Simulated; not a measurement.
# Stiffness of MgSe from strained cells

```yaml
crystal:
  lattice:
    - [0.00000, 2.72550, 2.72550]
    - [2.72550, 0.00000, 2.72550]
    - [2.72550, 2.72550, 0.00000]
  atoms:
    - { symbol: Mg, position: [0.00000, 0.00000, 0.00000] }
    - { symbol: Se, position: [0.50000, 0.50000, 0.50000] }
```

Atom numbers follow the list: Mg1, Se2.

The cell is COD entry 9008673, as deposited and not checked against the literature; nothing was relaxed. It is an old determination, and later ones may differ.

Computed with DFT, PBE, all-electron LAPW, scalar-relativistic.

Sampling and basis: a Γ-centred 8×8×8 k mesh, Fermi–Dirac smearing of 0.02 eV, basis error target 1 meV/atom, no spin polarisation.

The unstrained cell is at 2.03 GPa. Large strains and very small stresses are left out. Each strain is applied once, with fractional coordinates held (clamped ions), and σ below is the change of stress, positive in tension. One finite strain gives stress–strain coefficients at this pressure with an error of the order of the strain times third-order constants, a few per cent for each per cent of strain.

(1) With xy engineering shear strain of -3 %, the run gives σxy = -1.32 GPa and γxy = 2εxy = -0.0300. Which stiffness follows?

(2) Estimate the stiffness probed by this change, and the stress that it gives: x and y strained by -1.5 %, z held.

(3) What do those two numbers (x and y strained by -1.5 %, z held) give for C11, and is the cell stable to tetragonal shear?

Results:

(1) C44 (clamped ions) = σxy/γxy = 44 GPa.

(2) σxx = -2.79 GPa, σzz = -1.14 GPa and εxx = εyy = -0.0150, so C12 = σzz/(2εxx) = 38 GPa and C11 + C12 = σxx/εxx = 186 GPa.

(3) C11 = 186 − 38 = 148 GPa and C11 − C12 = 110 GPa: positive, so stable to it.

Time and hardware: 3 timed runs behind this (inputs of 2 atoms) took 7.7 to 12 s of wall time each, on one thread of Arm Neoverse V1 (where recorded). Launch command of the longest: `dft run input.yaml --threads 1 --pin off --max-ram 2048MiB --backend cpu --events-out ev --progress --plain --runs-dir out`. Some hosts were shared with other jobs. The program was a development build.
